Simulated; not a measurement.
## CaCo2As2: equation of state with PBEsol

Crystal: CaCo2As2.

```
As Co Ca
1.0
    -2.00436    2.00436    5.04701
     2.00436   -2.00436    5.04701
     2.00436    2.00436   -5.04701
As Co Ca
2 2 1
Direct
  0.63652 0.63652 0.00000
  0.36348 0.36348 0.00000
  0.25000 0.75000 0.50000
  0.75000 0.25000 0.50000
  0.00000 0.00000 0.00000
```

The cell is a database's computed one.

```yaml
Program: an electronic-structure code
Task: equation of state
Functional: PBEsol
Potentials_or_basis: built-in PAW
Cutoff: 420 eV
Density_cutoff: 1680 eV
k_mesh: 9 × 9 × 9
Occupations: fermi-dirac, width 0.05 eV
Spin: collinear spin, ferromagnetic start
Starting_moments: "[0.0, 0.0, 2.0, 2.0, 0.0] μB"
```

```
Equilibrium volume                        : 15.85 Å³/atom
Bulk modulus at fixed shape and positions : 122 GPa
Pressure derivative of the bulk modulus   : 4.7
```

Energy against volume, from the lowest point:
| volume (Å³/atom) | energy (meV/atom) |
| --- | --- |
| 15.248 | 9.39 |
| 15.572 | 1.89 |
| 15.897 | 0.00 |
| 16.221 | 3.10 |
| 16.545 | 10.65 |
| 16.870 | 22.15 |
| 17.194 | 37.17 |

All runs of the series together: 3.5 min on 2 threads of Arm Neoverse V1, on a shared host.

Caveat: the cell was scaled at fixed shape and fractional positions, which overstates the stiffness of a crystal with free parameters, most of all of layers and chains.
